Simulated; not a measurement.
A run of the program is set up as follows.

input.yaml

```yaml
crystal:
  lattice:
    - [0.0, 2.4385, 2.4385]
    - [2.4385, 0.0, 2.4385]
    - [2.4385, 2.4385, 0.0]
  atoms:
    - { symbol: "Y", position: [0.0, 0.0, 0.0] }
    - { symbol: "N", position: [0.5, 0.5, 0.5] }
hamiltonian:
  xc: blyp
  pseudopotentials: { kind: paw }
kpoints:
  mp_grid: { grid: [9, 9, 9] }
scf:
  occupations: { method: fermi_dirac, width: 0.05 }
output:
  forces: true
  stress: true
  eigenvalues: true
  write_density: true
  write_potential: true
  elf: true
  volumetric_format: npy
relax:
  f_tol: 0.01
  max_steps: 40
  cell: { stress_tol: 0.05 }
```

Potentials or basis: built-in PAW.

Launch:

```bash
$ dft run input.yaml --threads 2 --pin off --max-ram 5632MiB --backend cpu --events-out ev --progress --plain --runs-dir out
```

Q: Predict the space group after relaxing (to 0.05 Å).

A: Fm-3m (No. 225).

Q: What does it give for the band gap on the k mesh?

A: 0.45 eV, indirect (least direct gap 0.87 eV).

Step by step:
| step | energy change (eV) | largest force (eV/Å) | volume (Å³) |
| --- | --- | --- | --- |
| 1 | 0.0000 | 0.0000 | 29.00 |
| 2 | -0.0296 | 0.0000 | 30.40 |
| 3 | -0.0297 | 0.0000 | 30.38 |
| 4 | -0.0336 | 0.0000 | 30.38 |
| 5 | -0.0335 | 0.0000 | 30.41 |
| 6 | -0.0335 | 0.0000 | 30.41 |

Caveat: odd divisions of the mesh miss points on the zone boundary, where band edges often lie, so the gap on the mesh can be too wide; the plane-wave basis is chosen anew once the cell has moved, so the energies of steps on either side of that aren't comparable; the PAW data sets come from PBE, with cores solved anew for the run's functional, which leaves a small shift of forces and pressure. BLYP gives volumes clearly too large for solids.

Timing: the BLYP cell relaxation behind this (2 atoms in its input) took 3.5 s (wall time) on 2 threads of Arm Neoverse V2, with a peak memory of 0.29 GiB. The host was shared with other jobs. The program was a development build.
